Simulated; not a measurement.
Runs of the program on V. It takes space group Im-3m (No. 229, cubic). The conventional cell has a = 3.029 Å, b = 3.029 Å, c = 3.029 Å, α = 90.00°, β = 90.00°, γ = 90.00°. Around V (site symmetry m-3m) lie 8 V at 2.62 Å.

```csv
task,level,cell,k mesh,cutoff (eV),smearing,points for each segment of the path,mesh quality,gap on the mesh (eV),pressure (GPa),moment (μB),relaxed volume (Å³/atom)
band structure,r2SCAN,as given,12 × 12 × 12,500,fermi-dirac 0.05 eV,14,not flagged,none,-6.7,0.54,-
single point,r2SCANh,as given,6 × 6 × 6,500,fermi-dirac 0.05 eV,-,coarse,none,-,0.78,-
relaxation of cell and atoms,rPW86-PBE+rVV10,relaxed,12 × 12 × 12,420,fermi-dirac 0.05 eV,-,not flagged,-,0.0,0.00,(b)
single point,PBE,as given,12 × 12 × 12,420,gaussian 0.018 eV,-,not flagged,none,-5.2,0.12,-
relaxation of cell and atoms,PBE0,relaxed,6 × 6 × 6,420,fermi-dirac 0.05 eV,-,coarse,none,-,0.78,(c)
relaxation of cell and atoms,RPBE+D3(BJ),relaxed,12 × 12 × 12,420,fermi-dirac 0.05 eV,-,not flagged,none,0.0,0.00,(a)
relaxation of cell and atoms,revPBE+D3(BJ),relaxed,12 × 12 × 12,420,fermi-dirac 0.05 eV,-,not flagged,-,0.0,0.00,12.51
relaxation of cell and atoms,revPBE,relaxed,12 × 12 × 12,420,fermi-dirac 0.05 eV,-,not flagged,-,0.0,0.00,13.70
```

Alike in all rows: potentials or basis built-in PAW; spin collinear, ferromagnetic start.

**Question.** Estimate the missing entries.

**Answer.** (a) 10.69; (b) 13.61; (c) 13.27.

Caveats: some runs use coarse meshes; the PAW data sets come from PBE, with cores solved anew for the run's functional, which leaves a small shift of forces and pressure (some runs); the plane-wave basis is chosen anew once the cell has moved, so the energies of steps on either side of that aren't comparable (some runs); the potentials were made for another functional, which shifts forces and pressure (some runs); the magnetic or orbital state may not be the lowest (some runs); the volume moved by over 15 % (some runs); the volume moved by -23 % from the deposited cell, more than functionals usually miss (some runs); pairwise dispersion overbinds metals, which lowers pressure and volume (some runs).

A k mesh can miss the band edges.

A gap of «none» marks a metal or a gap under the smearing width.

Not every run made on this cell is shown here.

Timing: 8 timed runs behind this took 2.8 s to 1.7 min of wall time each (median 5.9 s), on 2 threads of Arm Neoverse V1 or Intel Xeon at 2.7 GHz. Among them: PBE single point, 2.8 s; r2SCAN band structure, 4.9 s; revPBE cell relaxation, 5.8 s; RPBE+D3(BJ) cell relaxation, 11 s; r2SCANh single point, 21 s; PBE0 cell relaxation, 1.7 min. Launch command of the longest: `dft run input.yaml --threads 2 --pin off --max-ram 5632MiB --backend cpu --events-out ev --progress --plain --runs-dir out`. Each time covers all that its run computed. The hosts were shared with other jobs. The program was a development build.
